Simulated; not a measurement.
# AgAu (R-3m): further runs

Aim: see how the results for AgAu move with the level of theory and the settings. Levels: PBE0, r2SCAN0. Tasks: projected density of states.

All numbers are computed with an electronic-structure code; they aren't measurements. Logs are shortened: lines on timing, memory, paths and dates and some standing lists are left out, and cuts for length are marked.

## 1. The crystal as given

Symmetry: R-3m, No. 166, trigonal system. Conventional cell: a = 2.915 Å, b = 2.915 Å, c = 14.192 Å, α = 90.00°, β = 90.00°, γ = 120.00°. Au (site symmetry -3m) has 6 Ag at 2.90 Å and 6 Au at 2.92 Å as nearest neighbours. Ag (site symmetry -3m) is surrounded by 6 Au at 2.90 Å and 6 Ag at 2.92 Å.

The cell comes from a database or a generator and needn't be the stable form of this composition.

## 2. Projected density of states, PBE0

input.yaml

```yaml
crystal:
  lattice:
    - [1.4575878671, 0.8415387474, 4.7306410783]
    - [-1.4575878671, 0.8415387474, 4.7306410783]
    - [0.0, -1.6830774949, 4.7306410783]
  atoms:
    - { symbol: Au, position: [0.5, 0.5, 0.5] }
    - { symbol: Ag, position: [0.0, 0.0, 0.0] }
hamiltonian:
  xc: pbe0
  pseudopotentials: { kind: paw }
kpoints:
  mp_grid: { grid: [6, 6, 6] }
scf:
  occupations: { method: fermi_dirac, width: 0.05 }
  n_extra_bands: 6
output:
  forces: true
  stress: true
  eigenvalues: true
  dos: { projected: true, de: 0.05 }
  write_density: true
  write_potential: true
  elf: true
  volumetric_format: npy
```

Potentials or basis: built-in PAW.

On the command line:

```bash
$ dft run input.yaml --threads 2 --pin off --max-ram 5632MiB --backend cpu --events-out ev --progress --plain --runs-dir out
```

The log of the run:

```text
Warning: output.stress: scf.convergence.dr2_threshold = 1e-7 eV (the SCF's general default) is looser than the 2e-10 eV advised for a printed stress (1e-10 eV for each atom of the cell: 2). What an SCF threshold leaves in a stress goes as its square root, and in the free energy as the threshold itself, and one threshold admits the most on a small cell: of the crystals measured, under no hybrid functional and no lock of the moments, on runs that ended without the residual-converged pass, on stresses that held no estimate of that error, the worst erred by over 100 MPa in a component at 1e-7 eV an atom and by under 5 at 1e-10. Set scf.convergence.dr2_threshold to 2e-10 eV or tighter. The threshold is an SCF's pass mark: one that does not reach it within its budget of iterations ends unconverged, or closes short of it on a stop that the run arms, and scf.convergence.dr2_threshold's page says what that costs each kind of run
Warning: output.stress: scf.exx.energy_threshold = 1e-6 eV is looser than the 2e-8 eV advised for a stress under a hybrid functional (1e-8 eV for each atom of the cell: 2). Every SCF of the exchange loop can meet its threshold on dr2 while the loop round them stops early: no threshold on dr2 bounds what that leaves in the stress. Set scf.exx.energy_threshold to 2e-8 eV or tighter. The threshold is the loop's pass mark: a loop that does not reach it within its budget of cycles ends unconverged, and scf.exx.energy_threshold's page has the law
Warning: RAYON_NUM_THREADS=2 ignored (pool sized by the plan → 2); use --threads N
basis.fft_grid_basis auto: the FFT boxes are laid along the combinations [[1, -1, 0], [0, 1, 0], [0, -1, 1]] of the cell's own vectors, 2.915, 5.021 and 2.915 Å long. The dense box has 20×36×20 points. Along the cell's own vectors, as sized, it would have 36×36×36, 3.24 times as many. Of the 12 symmetry operations that the crystal satisfies within crystal.symmetry.tolerance (time reversal apart; of a slab, those that keep its plane) the dense box along the cell's own vectors carries 12, and the one as laid loses 8 of those. basis.fft_grid_basis: typed keeps the cell's own vectors: state it where this run's energies or levels are differenced outside the engine with another run's, or held beside a run that keeps those vectors. Those combinations have planes normal to reciprocal vector 3, as the cell's own vectors have. Each planar average written beside output.write_density, output.write_potential has a row for each plane of the box: 20. The volumetric files lie along those combinations, not along the cell's own vectors: a cube or XSF file states them, and fields.json those of NumPy files.
scf.n_extra_bands = 6 over 19 filled bands (N_el = 38.0): the run solves 25 bands
Engine: dft, x86_64-unknown-linux-gnu
Pseudopotentials: kind: paw
Pseudopotential: Au, paw, valence charge 19, recommended cutoff 420 eV (normal), Au.paw
Pseudopotential: Ag, paw, valence charge 19, recommended cutoff 420 eV (normal), Ag.paw
Functional definition: PBE0
  parameter a = 0.25
  parameter kappa = 0.804
  parameter beta = 0.06672455060314922
  exchange = (1 - a)*pbe_x(kappa = kappa, mu = beta*pi^2/3) + a*exact_x
  correlation = pbe_c(beta = beta)
Crystal: 2 atoms, lattice volume = 34.816 Å³
Basis set: ecut = 420 eV, 675 PW (Γ), FFT grids on a1−a2, a2, −a2+a3, exchange–correlation on 40×72×40 points (8 copies of the dense FFT grid, shifted against one another)
Bands: 25, of which v1, the nominal top of the filled ones, is band 19 counted from 1 (18 counted from 0)
Symmetry: 12 space group operations
Space group: R-3m (ITA 166), of the structure as read, at distance tolerance 3.3e-5 Å
k-points: 32 of 216
Non-local potential: Au, projectors of the file, l = 0: 3, l = 1: 2, l = 2: 2, l = 3: 1
Non-local potential: Ag, projectors of the file, l = 0: 3, l = 1: 2, l = 2: 2, l = 3: 1
PAW form: soft (Blöchl's): semilocal exchange-correlation on the pseudo side does not see the compensation charge
PAW frozen core: Au, regenerated for the run's functional, and the local potential with it (the file was generated under x = pbe(κ = 0.804, μ = 0.2195149727645171), c = pbe(β = 0.06672455060314922))
PAW frozen core: Ag, regenerated for the run's functional, and the local potential with it (the file was generated under x = pbe(κ = 0.804, μ = 0.2195149727645171), c = pbe(β = 0.06672455060314922))
PAW one-centre angular grid: Au, 590 points (default); XC on 64 Gauss nodes
PAW one-centre angular grid: Ag, 590 points (default); XC on 64 Gauss nodes
Initial density: superposition of atomic densities (neutral atoms: chi_scale 0, normalization atom), corrected by the library's trained network
Initial wavefunctions: pseudopotential atomic-orbital guess
Functional: x = pbe(κ = 0.804, μ = 0.2195149727645171), c = pbe(β = 0.06672455060314922), warm-up for x = 0.75 pbe(κ = 0.804, μ = 0.2195149727645171) + 0.25 exact, c = pbe(β = 0.06672455060314922)
SCF iter   1: F=—  HF=-20739.877564 eV  |F-HF|=—  |Δ(HF+E_count)|=         —  Δρ=3.55e-3  dr2=3.27e-3  ethr=1.77e-3  ⟨swp⟩=8.2  Hψ=3334  notcnv=0
preconditioner: auto → Kerker (q_TF=auto, 2.768 Å⁻¹)  [metal: Δε(μ)=0.033 eV  Ē_g=13.068 eV  σ=0.050 eV  W_gap=0.16  n_scr=16 (ndim 8)  ℏωp=29.5 eV  f_vac=0.000  D(μ)=1.59/eV (n_scr^D=16)]
SCF iter   2: F=—  HF=-20739.877114 eV  |F-HF|=—  |Δ(HF+E_count)|=   4.49e-4  Δρ=1.36e-3  dr2=6.33e-4  ethr=8.61e-6  ⟨swp⟩=3.6  Hψ=1799  notcnv=0  defer=8
SCF iter   3: F=—  HF=-20739.877105 eV  |F-HF|=—  |Δ(HF+E_count)|=   9.17e-6  Δρ=5.32e-4  dr2=1.81e-4  ethr=1.67e-6  ⟨swp⟩=2.2  Hψ=1430  notcnv=0  defer=1
SCF iter   4: F=—  HF=-20739.877080 eV  |F-HF|=—  |Δ(HF+E_count)|=   2.48e-5  Δρ=1.60e-4  dr2=2.75e-5  ethr=4.77e-7  ⟨swp⟩=2.6  Hψ=1441  notcnv=0  defer=1
iter 5 solved again at ethr=6.16e-9 eV; its pass at ethr=7.24e-8 eV (dr2=2.34e-6 eV) is discarded
[... 18 lines left out ...]
SCF iter   7: F=-20742.549967 eV  HF=-20742.549967 eV  |F-HF|=1.83e-9  |Δ(HF+E_count)|=   1.89e-8  Δρ=8.15e-6  dr2=7.27e-9  ethr=2.75e-10  ⟨swp⟩=3.2  Hψ=1655  notcnv=0  defer=3
SCF 2 converged in 7 iterations: F = -20742.549967 eV  dr2 = 7.27e-9
hybrid outer 1: dexx = +1.445e-2 eV, tail = 1.25e-2 eV
Frozen-core exchange: fock
SCF iter   1: F=—  HF=-20742.568270 eV  |F-HF|=—  |Δ(HF+E_count)|=         —  Δρ=2.15e-3  dr2=1.95e-3  ethr=1.64e-4  ⟨swp⟩=2.7  Hψ=1626  notcnv=0
preconditioner: auto → none  [insulator: Δε(μ)=0.329 eV  Ē_g=15.746 eV  σ=0.050 eV  W_gap=0.77  n_scr=16 (ndim 8)  ℏωp=29.5 eV  f_vac=0.000  D(μ)=0.46/eV (n_scr^D=2)]
SCF iter   2: F=-20742.567663 eV  HF=-20742.567666 eV  |F-HF|=3.15e-6  |Δ(HF+E_count)|=   6.04e-4  Δρ=1.89e-4  dr2=1.25e-4  ethr=4.61e-6  ⟨swp⟩=3.0  Hψ=1728  notcnv=0
SCF 3 stopped early in 2 iterations: F = -20742.567663 eV  dr2 = 1.25e-4
hybrid outer 2: dexx = +7.556e-4 eV, tail = 2.58e-4 eV, Δε = 1.43e-1 eV (about 3.16e-2 eV left of the loop's levels)
Frozen-core exchange: fock
SCF iter   1: F=—  HF=-20742.567857 eV  |F-HF|=—  |Δ(HF+E_count)|=         —  Δρ=3.52e-4  dr2=7.54e-5  ethr=3.39e-6  ⟨swp⟩=3.8  Hψ=1707  notcnv=0
preconditioner: auto → none  [insulator: Δε(μ)=0.397 eV  Ē_g=15.731 eV  σ=0.050 eV  W_gap=0.77  n_scr=16 (ndim 8)  ℏωp=29.5 eV  f_vac=0.000  D(μ)=0.44/eV (n_scr^D=2)]
SCF iter   2: F=—  HF=-20742.567842 eV  |F-HF|=—  |Δ(HF+E_count)|=   1.45e-5  Δρ=4.37e-5  dr2=2.70e-5  ethr=1.22e-7  ⟨swp⟩=3.0  Hψ=1679  notcnv=0
SCF iter   3: F=—  HF=-20742.568506 eV  |F-HF|=—  |Δ(HF+E_count)|=   6.64e-4  Δρ=7.78e-5  dr2=2.75e-6  ethr=1.08e-9  ⟨swp⟩=3.9  Hψ=2252  notcnv=0
SCF iter   4: F=—  HF=-20742.568505 eV  |F-HF|=—  |Δ(HF+E_count)|=   6.68e-7  Δρ=1.68e-5  dr2=7.58e-7  ethr=1.08e-9  ⟨swp⟩=3.0  Hψ=1846  notcnv=0
SCF iter   5: F=—  HF=-20742.568508 eV  |F-HF|=—  |Δ(HF+E_count)|=   3.04e-6  Δρ=1.87e-5  dr2=1.90e-7  ethr=1.13e-10  ⟨swp⟩=3.6  Hψ=2265  notcnv=0  defer=3
SCF iter   6: F=—  HF=-20742.568508 eV  |F-HF|=—  |Δ(HF+E_count)|=   3.41e-8  Δρ=3.23e-6  dr2=8.21e-8  ethr=1.13e-10  ⟨swp⟩=3.0  Hψ=1762  notcnv=0
Mixer restart at iter 6: flushing history
SCF iter   7: F=—  HF=-20742.568509 eV  |F-HF|=—  |Δ(HF+E_count)|=   2.81e-7  Δρ=4.46e-6  dr2=1.73e-8  ethr=9.59e-12  ⟨swp⟩=3.6  Hψ=2022  notcnv=0  defer=4
SCF iter   8: F=-20742.568509 eV  HF=-20742.568509 eV  |F-HF|=9.60e-10  |Δ(HF+E_count)|=   3.15e-8  Δρ=2.05e-6  dr2=4.53e-9  ethr=9.59e-12  ⟨swp⟩=3.3  Hψ=1939  notcnv=0  defer=4
SCF 4 converged in 8 iterations: F = -20742.568509 eV  dr2 = 4.53e-9
  Residual-converged pass: ⟨swp⟩=2.0  Hψ=1125  notcnv=0  max |occ|·‖R‖ = 2.3e-6 eV (tolerance 2.4e-6 eV)  dr2=4.53e-9  dr2_onsite=1.70e-10  max |Δocc| = 6.4e-14
hybrid outer 3: dexx = +2.303e-5 eV, tail = 2.83e-8 eV, Δε = 6.31e-2 eV (about 8.84e-4 eV left of the loop's levels)
hybrid SCF converged: 3 outer / 17 inner (+8 warm-up), last move |dexx| = 2.30e-5 eV, tail = 2.83e-8 eV
Stability not checked: this state was not tested for a lower state beside it, because the functional holds exact exchange (a hybrid, or Hartree-Fock), whose exchange loop this test does not read (fock_operator; see scf.lower_state_search)
Free energy (F): -20742.568508 eV
Frozen-core exchange: fock
Harris-Foulkes:  -20742.568508 eV  (|F-HF|=9.60e-10)
Internal energy: -20742.565028 eV  (E = F + TS)
E sigma→0 (E₀):  -20742.566768 eV
Entropy (-TS):   -0.003481 eV (-1.740 meV/atom)
Fermi energy:    18.093118 eV
--- Per-component energies (eV) ---
  E_band       = -565.672712
  E_kinetic    = 1134.637900
  E_local      = -3973.276820  (includes V_loc(G=0)·N_el)
  E_nonlocal   = 157.408882
  E_hartree    = 1759.730904
  E_xc         = -318.245015
  E_vxc        = -392.799880  (∫ρ·V_xc dr)
  E_exx        = -166.631031  (= α·E_x^exact, valence–valence)
  E_paw        = -13540.560785  (= ΣΔE_a)
  E_vpaw       = -677.845012  (= ΣTr[D̂ρ^β])
  E_aug_tail   = 0.001830  (compensation charges beyond the density's cutoff)
  E_ewald      = -5793.124948
  E_core_change = -2.505946  (= ΣΔE_core)
  E_smearing   = -0.003481  (= −TS)
  E_closure    = 0.000000  (closes the sum)
  Σ components = -20742.568508   (vs F -20742.568508, Δ=0.00e0)
--- Forces (eV/Å), atoms counted from 1 ---
  atom   1  Au     0.00000000     0.00000000     0.00000000
  atom   2  Ag     0.00000000    -0.00000000    -0.00000000
  max |Σ_I F_I| component: 6.73e-29 eV/Å
--- Stress (GPa, compression-positive) ---
        3.136663       0.000000       0.000000
        0.000000       3.136663       0.000000
        0.000000       0.000000       0.068222
  P = ⅓ Tr σ = 2.1138 GPa (21.138 kbar)
--- Band table (eV; the first three rows and the last of 32) ---
  k-point 0: bands = ["-92.0643", "-79.0609", "-42.3212", "-42.1872", "-42.1872", "-41.2043", "-41.1508", "-41.1508", "8.0993", "10.1228", "11.8301", "11.8301", "12.0238", "12.0587", "12.0587", "13.2542", "13.2542", "14.5708", "14.5708", "17.4702", "22.6192", "33.8370", "34.7337", "37.0688", "37.0688"]
  k-point 1: bands = ["-92.0623", "-79.0580", "-42.3148", "-42.2318", "-42.1990", "-41.2036", "-41.1836", "-41.1596", "9.0145", "10.6482", "11.6099", "11.7341", "12.1783", "12.2894", "12.3783", "12.9684", "13.2535", "13.4878", "14.3701", "19.8797", "23.1411", "32.2100", "34.7534", "35.3730", "35.7786"]
  k-point 2: bands = ["-92.0586", "-79.0523", "-42.3221", "-42.3013", "-42.2231", "-41.2495", "-41.2023", "-41.1772", "10.4974", "10.8500", "11.4146", "11.6860", "12.1216", "12.4404", "12.5751", "13.1069", "13.9151", "14.4397", "14.4857", "22.0594", "25.3498", "26.5667", "30.1260", "33.7681", "34.9769"]
  k-point 31: bands = ["-92.0640", "-79.0608", "-42.3099", "-42.1858", "-42.1858", "-41.2140", "-41.1507", "-41.1507", "9.2538", "10.5517", "12.0173", "12.0173", "12.3137", "12.3926", "12.5057", "12.5057", "13.0163", "13.0163", "13.9502", "13.9502", "30.4508", "31.1460", "34.8813", "36.0822", "38.9703"]
```

Run time: 75 s. Hardware: 2 threads of Intel Xeon at 2.50GHz (Skylake/Cascade Lake), shared host; peak memory 1.5 GiB.

What came out:

```yaml
Free_energy: -20742.5685 eV
Pressure: 2.1 GPa
Band_gap_on_the_k_mesh: none (metal or under the smearing width)
Density_of_states_at_the_Fermi_level: 0.57 states/eV per cell
```

States per cell in windows of 0.5 eV (zero at the Fermi level; states under -8 eV left out):
```csv
from (eV),total,Ag 4d,Au 5d,Au 6s,Ag 5s
-8.0,1.77,0.79,0.67,0.20,0.10
-7.5,2.69,1.48,1.02,0.06,0.12
-7.0,1.85,0.99,0.77,0.02,0.05
-6.5,2.05,1.19,0.78,0.03,0.04
-6.0,3.04,1.78,1.13,0.04,0.07
-5.5,2.01,1.09,0.84,0.03,0.03
-5.0,2.28,0.97,1.21,0.05,0.03
-4.5,2.08,0.79,1.22,0.04,0.02
-4.0,1.82,0.48,1.24,0.05,0.03
-3.5,0.59,0.11,0.43,0.04,0.02
-3.0,0.16,0.02,0.08,0.03,0.02
-2.5,0.17,0.02,0.07,0.03,0.03
-2.0,0.18,0.02,0.06,0.04,0.04
-1.5,0.20,0.02,0.05,0.04,0.05
-1.0,0.21,0.02,0.04,0.05,0.06
-0.5,0.28,0.02,0.05,0.06,0.07
0.0,0.27,0.02,0.04,0.06,0.07
0.5,0.20,0.01,0.02,0.05,0.05
1.0,0.18,0.01,0.02,0.05,0.04
1.5,0.18,0.01,0.02,0.05,0.04
2.0,0.21,0.01,0.01,0.05,0.04
2.5,0.20,0.01,0.01,0.04,0.04
3.0,0.19,0.00,0.01,0.03,0.04
3.5,0.18,0.00,0.01,0.03,0.03
4.0,0.19,0.00,0.01,0.02,0.03
4.5,0.25,0.00,0.01,0.04,0.04
5.0,0.31,0.01,0.01,0.08,0.08
5.5,0.35,0.01,0.01,0.08,0.07
6.0,0.32,0.00,0.01,0.07,0.06
6.5,0.26,0.00,0.00,0.05,0.04
7.0,0.20,0.00,0.00,0.02,0.03
7.5,0.21,0.00,0.00,0.02,0.03
```

Caveat: the k mesh is coarse (spacing up to 0.42 Å⁻¹), so the values aren't converged, least of all with exact exchange; the PAW data sets come from PBE, with cores solved anew for the run's functional, which leaves a small shift of forces and pressure; the thresholds are loose for stress. Spin-orbit coupling is left out, which matters for the levels of Au.

## 3. Projected density of states, r2SCAN0

input.yaml, as its differences from that of step 2:

```diff
@@ -9,3 +9,3 @@
 hamiltonian:
-  xc: pbe0
+  xc: r2scan0
   pseudopotentials: { kind: paw }
@@ -21,5 +21 @@
   dos: { projected: true, de: 0.05 }
-  write_density: true
-  write_potential: true
-  elf: true
-  volumetric_format: npy
```

Potentials or basis: built-in PAW.

On the command line:

```bash
$ dft run input.yaml --threads 2 --pin off --max-ram 5632MiB --backend cpu --events-out ev --progress --plain --runs-dir out
```

It took 99 s on 2 threads of Intel Xeon at 2.50GHz (Skylake/Cascade Lake), shared host; peak memory 1.9 GiB.

The run converged. Its results:

```
Free energy                          : -20763.8654 eV
Pressure                             : 0.5 GPa
Band gap on the k mesh               : none (metal or under the smearing width)
Density of states at the Fermi level : 0.56 states/eV per cell
```

Stress tensor (GPa, compression positive):
```
 1.55  0.00  0.00
 0.00  1.55  0.00
 0.00  0.00 -1.50
```

Levels at points of the mesh, in eV from the Fermi level:
```tsv
k point	band 15	band 16	band 17	band 18	band 19	band 20	band 21	band 22	band 23	band 24
(0.00, 0.00, 0.00)	-6.27	-5.08	-5.08	-3.74	-3.74	-0.48	4.58	16.21	17.05	19.45
(0.00, 0.00, -0.50)	-5.48	-4.86	-4.56	-3.11	1.26	1.81	7.23	7.23	12.63	13.64
(0.00, -0.50, -0.50)	-4.12	-3.79	-3.41	-3.05	-0.51	2.28	4.11	8.09	11.99	12.16
(-0.50, -0.50, -0.50)	-5.81	-5.77	-5.33	-5.33	-4.36	-4.36	12.64	13.42	17.28	18.42
```

States per cell in windows of 1 eV (zero at the Fermi level; states under -8 eV left out):
```tsv
from (eV)	total	Ag 4d	Au 5d	Au 6s	Ag 5s
-8.0	4.63	2.44	1.75	0.22	0.20
-7.0	4.56	2.62	1.76	0.06	0.09
-6.0	4.54	2.50	1.85	0.06	0.09
-5.0	4.14	1.57	2.40	0.09	0.05
-4.0	2.17	0.49	1.51	0.09	0.06
-3.0	0.30	0.04	0.13	0.06	0.06
-2.0	0.36	0.03	0.11	0.08	0.09
-1.0	0.45	0.03	0.08	0.11	0.12
0.0	0.48	0.03	0.06	0.12	0.13
1.0	0.34	0.01	0.03	0.10	0.09
2.0	0.40	0.01	0.02	0.10	0.08
3.0	0.37	0.01	0.02	0.07	0.07
4.0	0.40	0.01	0.01	0.06	0.07
5.0	0.63	0.01	0.02	0.14	0.14
6.0	0.61	0.01	0.01	0.13	0.11
7.0	0.41	0.00	0.01	0.05	0.05
```

Caveat: the k mesh is coarse (spacing up to 0.42 Å⁻¹), so the values aren't converged, least of all with exact exchange; the PAW data sets come from PBE, with cores solved anew for the run's functional, which leaves a small shift of forces and pressure; the thresholds are loose for stress. The run has no spin-orbit coupling, so splittings on Au are missing.
